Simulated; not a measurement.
# CaNi2 (Fd-3m): notebook

One crystal, CaNi2, is run at these levels: LDA, RPBE+D3(BJ); tasks: band structure, single point, equation of state.

Program: an electronic-structure code. These are calculated values, not measurements. Logs are shortened: lines on timing, memory, paths and dates and some standing lists are left out, and cuts for length are marked.

### Step 1. Starting point

The structure is cubic, space group Fd-3m (No. 227). The conventional cell has a = 7.125 Å, b = 7.125 Å, c = 7.125 Å, α = 90.00°, β = 90.00°, γ = 90.00°. Ni (site symmetry -3m) is surrounded by 6 Ni at 2.52 Å. Around Ca (site symmetry -43m) lie 12 Ni at 2.95 Å and 4 Ca at 3.09 Å.

The cell is a database's computed one.

### Step 2. Band structure, LDA, collinear spin, ferromagnetic start

input.yaml

```yaml
crystal:
  lattice:
    - [0.0, 3.5626648874, 3.5626648874]
    - [3.5626648874, 0.0, 3.5626648874]
    - [3.5626648874, 3.5626648874, 0.0]
  atoms:
    - { symbol: Ni, position: [0.125, 0.125, 0.625], spin: 1.0 }
    - { symbol: Ni, position: [0.125, 0.625, 0.125], spin: 1.0 }
    - { symbol: Ni, position: [0.625, 0.125, 0.125], spin: 1.0 }
    - { symbol: Ni, position: [0.125, 0.125, 0.125], spin: 1.0 }
    - { symbol: Ca, position: [0.75, 0.75, 0.75] }
    - { symbol: Ca, position: [0.5, 0.5, 0.5] }
hamiltonian:
  xc: lda
  pseudopotentials: { kind: paw }
magnetization:
  spin_polarized: true
kpoints:
  mp_grid: { grid: [7, 7, 7] }
  band_path:
    path:
      - [[0.0, 0.0, 0.0], [0.5, 0.0, 0.5], [0.5, 0.25, 0.75], [0.375, 0.375, 0.75], [0.0, 0.0, 0.0], [0.5, 0.5, 0.5], [0.625, 0.25, 0.625], [0.5, 0.25, 0.75], [0.5, 0.5, 0.5], [0.375, 0.375, 0.75]]
      - [[0.625, 0.25, 0.625], [0.5, 0.0, 0.5]]
    npoints: 14
scf:
  occupations: { method: fermi_dirac, width: 0.05 }
  n_extra_bands: 15
output:
  forces: true
  stress: true
  eigenvalues: true
  fatbands: true
  write_density: true
  write_potential: true
  elf: true
  volumetric_format: npy
```

Potentials or basis: built-in PAW.

Launch:

```bash
$ dft run input.yaml --threads 2 --pin off --max-ram 5120MiB --backend cpu --events-out ev --progress --plain --runs-dir out
```

Log:

```text
Warning: RAYON_NUM_THREADS=2 ignored (pool sized by the plan → 2); use --threads N
scf.n_extra_bands = 15 over 46 filled bands (N_el = 92.0): the run solves 61 bands
Engine: dft, x86_64-unknown-linux-gnu
Pseudopotentials: kind: paw
Pseudopotential: Ni, paw, valence charge 18, recommended cutoff 420 eV (normal), Ni.paw
Pseudopotential: Ca, paw, valence charge 10, recommended cutoff 420 eV (normal), Ca.paw
Functional definition: SPW92
  exchange = slater_x
  correlation = pw_c
Crystal: 6 atoms, lattice volume = 90.439 Å³
Basis set: ecut = 420 eV, 1807 PW (Γ)
Bands: 61, of which v1, the nominal top of the filled ones, is band 46 counted from 1 (45 counted from 0)
Symmetry: 48 space group operations
Space group: Fd-3m (ITA 227), of the structure as read, at distance tolerance 4.5e-5 Å
Magnetic group: BNS 227.128 (UNI 1630), of the structure as read, at distance tolerance 4.5e-5 Å
k-points: 20 of 343
Non-local potential: Ni, projectors of the file, l = 0: 3, l = 1: 2, l = 2: 3, l = 3: 1
Non-local potential: Ca, projectors of the file, l = 0: 3, l = 1: 2, l = 2: 2
PAW form: soft (Blöchl's): semilocal exchange-correlation on the pseudo side does not see the compensation charge
PAW frozen core: Ni, regenerated for the run's functional, and the local potential with it (the file was generated under x = pbe(κ = 0.804, μ = 0.2195149727645171), c = pbe(β = 0.06672455060314922))
PAW frozen core: Ca, regenerated for the run's functional, and the local potential with it (the file was generated under x = pbe(κ = 0.804, μ = 0.2195149727645171), c = pbe(β = 0.06672455060314922))
PAW one-centre angular grid: Ni, 590 points (default); XC on 64 Gauss nodes
PAW one-centre angular grid: Ca, 110 points (default); XC on 64 Gauss nodes
Initial density: superposition of atomic densities (chi_scale 0.1, normalization cell, long waves kept (reshape's long-wave potential 0.00 eV rms))
Starting moments: Σ|m| = 4 μB on 4 of 6 sites
Initial wavefunctions: pseudopotential atomic-orbital guess
Functional: x = slater, c = lda
SCF iter   1: F=—  HF=-26644.507342 eV  |F-HF|=—  |Δ(HF+E_count)|=         —  Δρ=1.48e-1 (↑1.48e-1 ↓7.39e-2)  dr2=3.41e1  dr2_m=1.37e0  M=1.917 μB ∫|m|=2.365 μB  β_m=0.30  ethr=3.10e-3  ⟨swp⟩=7.3  Hψ=10967  notcnv=0  defer=10
Mixer restart at iter 1: flushing history
preconditioner: auto → Kerker (q_TF=auto, 2.736 Å⁻¹)  [metal: Δε(μ)=0.034 eV  Ē_g=9.862 eV  σ=0.050 eV  W_gap=0.16  n_scr=26 (ndim 8)  ℏωp=29.2 eV  f_vac=0.000  D(μ)=6.49/eV (n_scr^D=64)]
spin=Collinear: Kerker preconditioning applied to the charge; magnetization (m = ρ↑ − ρ↓) channel mixes plain (no charge-response kernel on spin).
SCF iter   2: F=—  HF=-26634.974804 eV  |F-HF|=—  |Δ(HF+E_count)|=    9.53e0  Δρ=6.62e-2 (↑2.89e-2 ↓6.62e-2)  dr2=8.33e-1  dr2_m=1.65e0  M=1.341 μB ∫|m|=1.651 μB  β_m=0.29  ethr=3.10e-3  ⟨swp⟩=3.3  Hψ=5303  notcnv=0  defer=222
SCF iter   3: F=—  HF=-26636.350655 eV  |F-HF|=—  |Δ(HF+E_count)|=    1.38e0  Δρ=4.88e-2 (↑3.29e-2 ↓4.88e-2)  dr2=2.25e-1  dr2_m=1.31e0  M=1.134 μB ∫|m|=1.409 μB  β_m=0.30  ethr=9.05e-4  ⟨swp⟩=2.1  Hψ=4076  notcnv=0  defer=250
SCF iter   4: F=—  HF=-26638.425594 eV  |F-HF|=—  |Δ(HF+E_count)|=    2.07e0  Δρ=5.05e-2 (↑1.26e-2 ↓5.05e-2)  dr2=9.71e-1  dr2_m=7.69e-1  M=0.655 μB ∫|m|=0.863 μB  β_m=0.29  ethr=2.45e-4  ⟨swp⟩=2.2  Hψ=3648  notcnv=0  defer=250
SCF iter   5: F=—  HF=-26639.754866 eV  |F-HF|=—  |Δ(HF+E_count)|=    1.33e0  Δρ=2.16e-2 (↑2.16e-2 ↓1.29e-2)  dr2=5.41e-2  dr2_m=2.36e-1  M=0.430 μB ∫|m|=0.560 μB  β_m=0.70  ethr=2.45e-4  ⟨swp⟩=3.1  Hψ=4941  notcnv=0  defer=250
SCF iter   6: F=—  HF=-26640.016074 eV  |F-HF|=—  |Δ(HF+E_count)|=   2.61e-1  Δρ=4.44e-3 (↑4.44e-3 ↓1.79e-3)  dr2=1.53e-2  dr2_m=3.23e-3  M=0.031 μB ∫|m|=0.055 μB  β_m=0.85  ethr=5.89e-5  ⟨swp⟩=2.4  Hψ=4352  notcnv=0  defer=273
SCF iter   7: F=—  HF=-26640.015156 eV  |F-HF|=—  |Δ(HF+E_count)|=   9.18e-4  Δρ=1.11e-3 (↑7.94e-4 ↓1.11e-3)  dr2=2.50e-3  dr2_m=3.56e-5  M=-0.005 μB ∫|m|=0.005 μB  β_m=0.91  ethr=1.67e-5  ⟨swp⟩=1.6  Hψ=3020  notcnv=0  defer=273
SCF iter   8: F=—  HF=-26640.017029 eV  |F-HF|=—  |Δ(HF+E_count)|=   1.87e-3  Δρ=4.54e-4 (↑3.20e-4 ↓4.54e-4)  dr2=5.09e-4  dr2_m=5.19e-6  M=-0.002 μB ∫|m|=0.002 μB  β_m=0.95  ethr=2.71e-6  ⟨swp⟩=2.0  Hψ=3227  notcnv=0  defer=273
SCF iter   9: F=—  HF=-26640.017227 eV  |F-HF|=—  |Δ(HF+E_count)|=   1.98e-4  Δρ=1.97e-4 (↑1.13e-4 ↓1.97e-4)  dr2=7.76e-5  dr2_m=1.82e-6  M=-0.001 μB ∫|m|=0.002 μB  β_m=0.98  ethr=5.53e-7  ⟨swp⟩=2.0  Hψ=3192  notcnv=0  defer=273
SCF iter  10: F=—  HF=-26640.017227 eV  |F-HF|=—  |Δ(HF+E_count)|=   5.55e-7  Δρ=2.85e-5 (↑1.94e-5 ↓2.85e-5)  dr2=2.23e-7  dr2_m=3.99e-7  M=-0.000 μB ∫|m|=0.001 μB  β_m=0.99  ethr=8.43e-8  ⟨swp⟩=2.0  Hψ=3018  notcnv=0  defer=273
SCF iter  11: F=—  HF=-26640.017227 eV  |F-HF|=—  |Δ(HF+E_count)|=   1.31e-7  Δρ=2.44e-5 (↑2.09e-5 ↓2.44e-5)  dr2=1.52e-6  dr2_m=2.83e-9  M=0.000 μB ∫|m|=0.000 μB  β_m=0.99  ethr=2.43e-10  ⟨swp⟩=2.0  Hψ=4278  notcnv=0  defer=273
SCF iter  12: F=—  HF=-26640.017227 eV  |F-HF|=—  |Δ(HF+E_count)|=   5.09e-8  Δρ=6.13e-6 (↑5.58e-6 ↓6.13e-6)  dr2=1.07e-7  dr2_m=7.92e-11  M=0.000 μB ∫|m|=0.000 μB  β_m=0.99  ethr=2.43e-10  ⟨swp⟩=2.0  Hψ=3317  notcnv=0  defer=273
SCF iter  13: F=—  HF=-26640.017227 eV  |F-HF|=—  |Δ(HF+E_count)|=   3.47e-9  Δρ=1.45e-6 (↑1.41e-6 ↓1.45e-6)  dr2=4.77e-9  dr2_m=1.81e-12  M=-0.000 μB ∫|m|=0.000 μB  β_m=0.92  ethr=1.17e-10  ⟨swp⟩=2.0  Hψ=3232  notcnv=0  defer=273
SCF iter  14: F=-26640.017227 eV  HF=-26640.017227 eV  |F-HF|=1.00e-8  |Δ(HF+E_count)|=  9.09e-11  Δρ=1.96e-6 (↑1.96e-6 ↓1.93e-6)  dr2=1.06e-8  dr2_m=3.36e-13  M=-0.000 μB ∫|m|=0.000 μB  ethr=5.18e-12  ⟨swp⟩=10.7  Hψ=15243  notcnv=0
SCF 1 converged in 14 iterations: F = -26640.017227 eV  dr2 = 1.06e-8
WARN: the starting moments were not kept: the SCF closed with an absolute magnetisation of 2.2e-6 μB, where they sum to 4 μB in size (4 sites). That is at most 0.1 of that sum. Measured as dr2_m measures the in/out step, that magnetisation stands 1.6e-12 eV from none, at or under the dr2_threshold of 1.0e-7 eV: it is no larger than a step whose dr2_m would equal this threshold. The system may hold no moment; this SCF shows only that its start led to no more than that. To try another start: raise the starting moments (crystal.atoms[].spin, magnetization.per_species, magnetization.initial_magnetization, or on a non-collinear deck that types none of these the spinor_matrix: blocks that start its atoms; where the total moment is fixed, keep their sum and leave initial_magnetization as it is; typed ones take the place of any that the run laid by itself, positive ones on a crystal's lanthanoids without a Hubbard term where scf.initial_density.shell_occupations: [] is typed) or, if the notice of its spin-set hold's release reads "site moments contracting" or "site moments show no strong build", lengthen the hold (scf.mixing.spin_hold: { on: { confirm: 4 } }). Each may lead to a state that holds a moment. A second SCF, from the converged charge density, with the starting moments and any scf.initial_density.shell_occupations laid on it anew, would have followed, and was not run: the deck does not ask for one (magnetization.retry_lost_moments is false, the default). To let it run, set magnetization.retry_lost_moments: true and run the deck again, where that key's refused combinations let it; where memory then withholds it, that run's warning says so.
NSCF: frozen V_eff on 142 k-points
SCF converged after 14 iterations
Magnetization: -0.0000 μB (46.0000 up, 46.0000 down)
Absolute magnetization: 0.0000 μB (∫|ρ↑−ρ↓|, with the PAW one-centre terms)
Spin contamination: 0.0000 ħ² per cell (⟨S²⟩ above its minimum at these occupations)
Per-site moments (μB) at R_I (Å): [(-2.906337163158584e-7, 1.0391636066524959), (-2.9063371629288005e-7, 1.0391636066524959), (-2.9063371642977524e-7, 1.0391636066524959), (-2.9063371646201813e-7, 1.0391636066524959), (7.580168182599932e-8, 1.2185273394194556), (7.580168239683004e-8, 1.2185273394194556)]
Free energy (F): -26640.017227 eV
Harris-Foulkes:  -26640.017227 eV  (|F-HF|=1.00e-8)
Internal energy: -26639.967144 eV  (E = F + TS)
E sigma→0 (E₀):  -26639.992186 eV
Entropy (-TS):   -0.050083 eV (-8.347 meV/atom)
Fermi energy:    13.215341 eV
--- Per-component energies (eV) ---
  E_band       = -1601.444356
  E_kinetic    = 1699.804198
  E_local      = -18485.627154  (includes V_loc(G=0)·N_el)
  E_nonlocal   = 2695.157388
  E_hartree    = 7759.374068
  E_xc         = -609.982282
  E_vxc        = -779.572533  (∫ρ·V_xc dr)
  E_paw        = -7893.087381  (= ΣΔE_a)
  E_vpaw       = -2249.938383  (= ΣTr[D̂ρ^β])
  E_aug_tail   = 0.001549  (compensation charges beyond the density's cutoff)
  E_ewald      = -11807.910343
  E_core_change = 2.302813  (= ΣΔE_core)
  E_smearing   = -0.050083  (= −TS)
  E_closure    = -0.000000  (closes the sum)
  Σ components = -26640.017227   (vs F -26640.017227, Δ=0.00e0)
--- Forces (eV/Å), atoms counted from 1 ---
  atom   1  Ni     0.00000000    -0.00000000     0.00000000
  atom   2  Ni     0.00000000    -0.00000000    -0.00000000
  atom   3  Ni     0.00000000    -0.00000000     0.00000000
  atom   4  Ni     0.00000000    -0.00000000     0.00000000
  atom   5  Ca     0.00000000     0.00000000    -0.00000000
  atom   6  Ca     0.00000000     0.00000000     0.00000000
  max |Σ_I F_I| component: 9.25e-18 eV/Å
--- Stress (GPa, compression-positive) ---
       -7.083215       0.000000       0.000000
        0.000000      -7.083215       0.000000
       -0.000000      -0.000000      -7.083215
  P = ⅓ Tr σ = -7.0832 GPa (-70.832 kbar)
--- Band table (eV; the first three rows and the last of 40) ---
  k-point 0 ↑: bands = ["-88.7513", "-88.7313", "-88.7313", "-88.7313", "-49.7635", "-49.6381", "-49.6381", "-49.6381", "-49.5431", "-49.5431", "-49.5175", "-49.5175", "-49.5175", "-49.4861", "-49.4861", "-49.4861", "-26.6211", "-26.4405", "-8.0782", "-8.0782", "-8.0782", "-7.7219", "-7.7219", "-7.7219", "6.2387", "9.7672", "10.0990", "10.0990", "10.0990", "10.9484", "10.9484", "10.9660", "10.9660", "10.9660", "12.4098", "12.4098", "12.4098", "12.4668", "12.4668", "12.4668", "12.5093", "12.5093", "13.3558", "13.3558", "13.3558", "13.6947", "13.6947", "13.8451", "13.8451", "13.8451", "14.0965", "15.9262", "15.9262", "15.9262", "19.3829", "19.3829", "20.7981", "20.7981", "20.7981", "20.8181", "21.7426"]
  k-point 1 ↑: bands = ["-88.7505", "-88.7320", "-88.7313", "-88.7313", "-49.7582", "-49.6403", "-49.6368", "-49.6368", "-49.5419", "-49.5419", "-49.5207", "-49.5176", "-49.5176", "-49.4886", "-49.4886", "-49.4861", "-26.6144", "-26.4471", "-8.0877", "-8.0877", "-8.0804", "-7.7245", "-7.7122", "-7.7122", "6.4440", "9.8252", "10.1183", "10.1351", "10.1351", "10.8910", "10.9714", "10.9714", "11.0144", "11.0144", "12.2420", "12.3158", "12.3158", "12.3446", "12.3446", "12.4606", "12.4855", "12.4855", "12.9585", "12.9585", "13.1851", "13.3558", "13.9310", "13.9871", "13.9871", "14.2326", "14.2326", "15.9064", "15.9064", "16.5092", "19.2936", "19.2936", "20.5908", "20.9039", "20.9039", "20.9926", "21.3041"]
  k-point 2 ↑: bands = ["-88.7486", "-88.7339", "-88.7313", "-88.7313", "-49.7450", "-49.6465", "-49.6337", "-49.6337", "-49.5386", "-49.5386", "-49.5279", "-49.5182", "-49.5182", "-49.4945", "-49.4945", "-49.4861", "-26.5969", "-26.4645", "-8.1072", "-8.1072", "-8.0907", "-7.7242", "-7.6922", "-7.6922", "7.0169", "9.8084", "10.2278", "10.2278", "10.2584", "10.6824", "11.0380", "11.0380", "11.1659", "11.1659", "11.8337", "11.9949", "11.9957", "11.9957", "12.0647", "12.0647", "12.4465", "12.4660", "12.4660", "12.6673", "12.6673", "13.3558", "14.0486", "14.5055", "14.5055", "14.6707", "14.6707", "15.8480", "15.8480", "16.9763", "19.0863", "19.0863", "19.5767", "20.4346", "20.4346", "21.2905", "21.2905"]
  k-point 19 ↓: bands = ["-88.7427", "-88.7399", "-88.7313", "-88.7313", "-49.7039", "-49.6842", "-49.6248", "-49.6231", "-49.5385", "-49.5368", "-49.5287", "-49.5204", "-49.5106", "-49.5081", "-49.5018", "-49.4951", "-26.5431", "-26.5182", "-8.1895", "-8.1664", "-7.9471", "-7.8651", "-7.6370", "-7.6214", "8.6535", "9.1621", "10.3058", "10.5157", "10.7744", "10.8186", "11.0184", "11.0200", "11.0488", "11.1267", "11.3631", "11.4735", "11.5094", "11.6814", "11.8223", "11.9105", "12.1293", "12.1828", "12.2322", "12.3241", "12.6481", "12.7857", "13.2393", "13.7614", "15.3628", "15.8347", "15.9780", "16.0023", "17.0072", "17.0255", "17.9942", "18.2832", "18.6752", "18.8087", "20.4799", "21.0090", "22.4709"]
```

Run time: 87 s. Hardware: 2 threads of AMD EPYC (Zen 3), shared host; peak memory 0.88 GiB.

What came out:

| Property | Result |
| --- | --- |
| Free energy | -26640.0172 eV |
| Pressure | -7.1 GPa |
| Band gap on the k mesh | none (metal or under the smearing width) |
| Net moment | 0.00 μB per cell |
| Absolute moment | 0.00 μB per cell |

Levels at the corners of the path, in eV from the Fermi level:
Spin up:
| point | band 44 | band 45 | band 46 | band 47 | band 48 | band 49 |
| --- | --- | --- | --- | --- | --- | --- |
| Γ | 0.14 | 0.14 | 0.48 | 0.48 | 0.63 | 0.63 |
| X | -0.72 | -0.68 | -0.68 | 0.68 | 0.68 | 1.60 |
| W | -0.99 | -0.49 | -0.49 | 0.20 | 0.20 | 2.49 |
| K | -0.84 | -0.63 | -0.48 | 0.02 | 1.02 | 1.54 |
| Γ | 0.14 | 0.14 | 0.48 | 0.48 | 0.63 | 0.63 |
| L | -0.62 | -0.62 | 0.14 | 1.15 | 1.67 | 1.67 |
| U | -0.84 | -0.63 | -0.48 | 0.02 | 1.02 | 1.54 |
| W | -0.99 | -0.49 | -0.49 | 0.20 | 0.20 | 2.49 |
| L | -0.62 | -0.62 | 0.14 | 1.15 | 1.67 | 1.67 |
| K | -0.84 | -0.63 | -0.48 | 0.02 | 1.02 | 1.54 |
| U | -0.84 | -0.63 | -0.48 | 0.02 | 1.02 | 1.54 |
| X | -0.72 | -0.68 | -0.68 | 0.68 | 0.68 | 1.60 |
Spin down:
```
point  band 42  band 43  band 44  band 45  band 46  band 47  band 48  band 49  band 50  band 51
    Γ    -0.71     0.14     0.14     0.14     0.48     0.48     0.63     0.63     0.63     0.88
    X    -1.38    -0.72    -0.72    -0.68    -0.68     0.68     0.68     1.60     1.60     3.18
    W    -1.01    -0.99    -0.99    -0.49    -0.49     0.20     0.20     2.49     2.49     2.76
    K    -1.22    -0.89    -0.84    -0.63    -0.48     0.02     1.02     1.54     2.52     2.84
    Γ    -0.71     0.14     0.14     0.14     0.48     0.48     0.63     0.63     0.63     0.88
    L    -0.78    -0.78    -0.62    -0.62     0.14     1.15     1.67     1.67     1.80     1.80
    U    -1.22    -0.89    -0.84    -0.63    -0.48     0.02     1.02     1.54     2.52     2.84
    W    -1.01    -0.99    -0.99    -0.49    -0.49     0.20     0.20     2.49     2.49     2.76
    L    -0.78    -0.78    -0.62    -0.62     0.14     1.15     1.67     1.67     1.80     1.80
    K    -1.22    -0.89    -0.84    -0.63    -0.48     0.02     1.02     1.54     2.52     2.84
    U    -1.22    -0.89    -0.84    -0.63    -0.48     0.02     1.02     1.54     2.52     2.84
    X    -1.38    -0.72    -0.72    -0.68    -0.68     0.68     0.68     1.60     1.60     3.18
```

Caveat: the PAW data sets come from PBE, with cores solved anew for the run's functional, which leaves a small shift of forces and pressure; the starting moments weren't kept.

(Part 1 of 2 ends here.)
